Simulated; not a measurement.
**HfRu: what changed settings do**

All trials start from this input:

```yaml
crystal:
  lattice:
    - [3.225, 0.0, 0.0]
    - [0.0, 3.225, 0.0]
    - [0.0, 0.0, 3.225]
  atoms:
    - { symbol: Hf, position: [0.0, 0.0, 0.0] }
    - { symbol: Ru, position: [0.5, 0.5, 0.5] }
basis:
  ecutwfc: 420
kpoints:
  mp_grid: { grid: [4, 4, 4] }
hamiltonian:
  xc: pbe
scf:
  occupations: { method: gaussian, width: 0.1 }
output:
  forces: true
  stress: true
  eigenvalues: true
```

Command:

```bash
dft run input.yaml --threads 1 --pin off --max-ram 1331MiB --backend cpu --events-out ev --progress --plain --runs-dir out
```

The run converges in 7 SCF iterations on 10 irreducible k-points: pressure 5.03 GPa, no gap.

These settings were drawn at random to show what each does; none of the numbers is a converged property of the crystal. Each trial's input is given as a difference from the reference's; energies are extrapolated to zero smearing where there is one, and pressure is positive in compression.

Trial 1:

```diff
 basis:
-  ecutwfc: 420
+  ecutwfc: 210
 kpoints:
-  mp_grid: { grid: [4, 4, 4] }
+  mp_grid: { grid: [3, 1, 4] }
 hamiltonian:
-  xc: pbe
+  xc: rpbe
+  dispersion: d3bjatm
 scf:
+  lower_state_search: standard
+  convergence: { dr2_threshold: "1e-10 eV" }
```

The run converges in 10 SCF iterations on 6 irreducible k-points: pressure -19.79 GPa (unreliable at so low a cutoff), no gap. It warns that the cutoff lies under the recommended one, 420 eV for these potentials; that the mesh lowers the symmetry.

Trial 2:

```diff
-basis:
-  ecutwfc: 420
+basis: {}
 kpoints:
-  mp_grid: { grid: [4, 4, 4] }
+  mp_grid: { grid: [2, 2, 2] }
 hamiltonian:
-  xc: pbe
+  xc: pbesol
 scf:
+  mixing: { algorithm: broyden, preconditioner: none }
+  max_iter: 53
+magnetization:
+  magnetic_field: [0, 0, 5]
```

The program refuses the input:

```text
Error: inconsistent input (magnetization.spin_polarized): false but per-atom `spin:`, `per_species`, `initial_magnetization`, `magnetic_field`, or `spin_locking` is set
```

Next try, with these keys changed back:

```diff
-magnetization:
-  magnetic_field: [0, 0, 5]
```

The run converges in 8 SCF iterations on 4 irreducible k-points: pressure -5.68 GPa, no gap.